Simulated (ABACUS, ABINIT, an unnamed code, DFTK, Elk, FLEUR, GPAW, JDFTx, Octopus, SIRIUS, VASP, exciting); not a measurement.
**P: programs and potentials compared**

```
CELL_PARAMETERS angstrom
1.64774 -5.46504 0.00000
1.64774 5.46504 0.00000
0.00000 0.00000 4.54364
ATOMIC_POSITIONS crystal
P 0.90414 0.09586 0.58882
P 0.09586 0.90414 0.41118
P 0.59586 0.40414 0.08882
P 0.40414 0.59586 0.91118
```

Alike in all runs: task single point; functional PBEsol; k mesh 8 × 8 × 6; occupations fermi-dirac, width 0.05 eV; no spin polarisation; no spin-orbit coupling. Pressure is positive in compression and, in plane waves, holds the error of the finite cutoff.

| program and potentials | plane-wave cutoff (eV) | notes | band gap (eV) | pressure (GPa) | largest force (eV/Å) |
| --- | --- | --- | --- | --- | --- |
| FLEUR, all-electron, FLAPW | - | - | 0.01 | - | 0.294 |
| ABACUS, PseudoDojo NC SR 0.4.1 PBEsol standard, plane waves | 599 | - | 0.01 | -0.64 | 0.296 |
| DFTK, PseudoDojo SR PBEsol 0.4.1 standard (PBEsol) | 762 | - | 0.01 | -0.64 | 0.297 |
| Elk, all-electron APW+lo, large basis | - | - | 0.01 | - | 0.321 |
| VASP, PBE PAW files P, 520 eV | 520 | potentials made for PBE | 0.02 | -0.71 | 0.277 |
| JDFTx, PseudoDojo-SR-PBEsol-0.4.1-standard with smoothed tails | 599 | - | 0.01 | -0.64 | 0.297 |
| SIRIUS, PseudoDojo 0.4.1 PBEsol standard (scalar relativistic) | 611 | - | 0.01 | -0.64 | 0.297 |
| Octopus, pseudodojo_pbesol (PseudoDojo 0.4, PBEsol) | - | - | 0.01 | - | 0.303 |
| GPAW, PAW data sets generated for this functional | 600 | - | 0.01 | -0.31 | 0.338 |
| exciting, all-electron LAPW+lo, shipped species files, valence relativity iora* | - | - | 0.01 | - | 0.327 |
| ABINIT, PseudoDojo NC SR PBEsol v0.4.1 standard | 599 | - | 0.01 | -0.64 | 0.297 |
| unnamed code, all-electron LAPW, scalar-relativistic | - | - | 0.01 | -0.58 | 0.294 |

Force on atom 1 (P), eV/Å:

| program and potentials | x | y | z |
| --- | --- | --- | --- |
| FLEUR, all-electron, FLAPW | 0.000 | 0.115 | -0.270 |
| ABACUS, PseudoDojo NC SR 0.4.1 PBEsol standard, plane waves | 0.000 | 0.117 | -0.272 |
| DFTK, PseudoDojo SR PBEsol 0.4.1 standard (PBEsol) | 0.000 | 0.116 | -0.273 |
| Elk, all-electron APW+lo, large basis | 0.000 | 0.135 | -0.291 |
| VASP, PBE PAW files P, 520 eV | 0.000 | 0.101 | -0.258 |
| JDFTx, PseudoDojo-SR-PBEsol-0.4.1-standard with smoothed tails | 0.000 | 0.116 | -0.273 |
| SIRIUS, PseudoDojo 0.4.1 PBEsol standard (scalar relativistic) | 0.000 | 0.116 | -0.273 |
| Octopus, pseudodojo_pbesol (PseudoDojo 0.4, PBEsol) | 0.000 | 0.121 | -0.277 |
| GPAW, PAW data sets generated for this functional | 0.000 | 0.147 | -0.304 |
| exciting, all-electron LAPW+lo, shipped species files, valence relativity iora* | 0.000 | 0.141 | -0.295 |
| ABINIT, PseudoDojo NC SR PBEsol v0.4.1 standard | 0.000 | 0.116 | -0.273 |
| unnamed code, all-electron LAPW, scalar-relativistic | 0.000 | 0.116 | -0.271 |

The band gap spans 0.01 (Octopus, pseudodojo_pbesol (PseudoDojo 0.4, PBEsol)) to 0.02 eV (VASP, PBE PAW files P, 520 eV), with all-electron results at 0.01. The pressure spans -0.71 (VASP, PBE PAW files P, 520 eV) to -0.31 GPa (GPAW, PAW data sets generated for this functional), with all-electron results at -0.58.

The functional is the same throughout but for its coding, so the spread measures potentials, basis and numerics; runs on potential files found faulty are left out.

Run times:

- FLEUR: started by `inpgen -f crystal.txt -profile fastHighL; mpirun -n 4 fleur_MPI -pe_per_kpt 1`.
- ABACUS: started by `OMP_NUM_THREADS=1 mpirun -np 4 abacus > log`.
- DFTK: started by `julia --threads=1 run.jl`.
- Elk: started by `OMP_NUM_THREADS=8 elk`.
- VASP: started by `mpirun -np 1 vasp_std > vasp.out`.
- JDFTx: started by `jdftx -c 1 -i P.in -o P.out`.
- SIRIUS: started by `upf_to_json P.upf; OMP_NUM_THREADS=1 sirius.scf --input=sirius.json --output=out.json --task=0`.
- Octopus: started by `OMP_NUM_THREADS=1 octopus > out.log`.
- GPAW: started by `gpaw-setup -f PBEsol P; OMP_NUM_THREADS=1 python run.py`.
- exciting: started by `OMP_NUM_THREADS=1 exciting_smp`.
- ABINIT: started by `mpirun --bind-to none -np 4 abinit run.abi > log 2>&1`.
- unnamed code: 8.7 s of wall time on 2 threads of an AMD EPYC 9R45 (Zen 5), started by `dft run input.yaml --threads 2 --pin off --max-ram 8192MiB --backend cpu --events-out ev --progress --plain --runs-dir out`.

Each run was timed once on a host shared with other jobs, which can slow it. A run may also have computed things that aren't shown. The unnamed code was a development build.
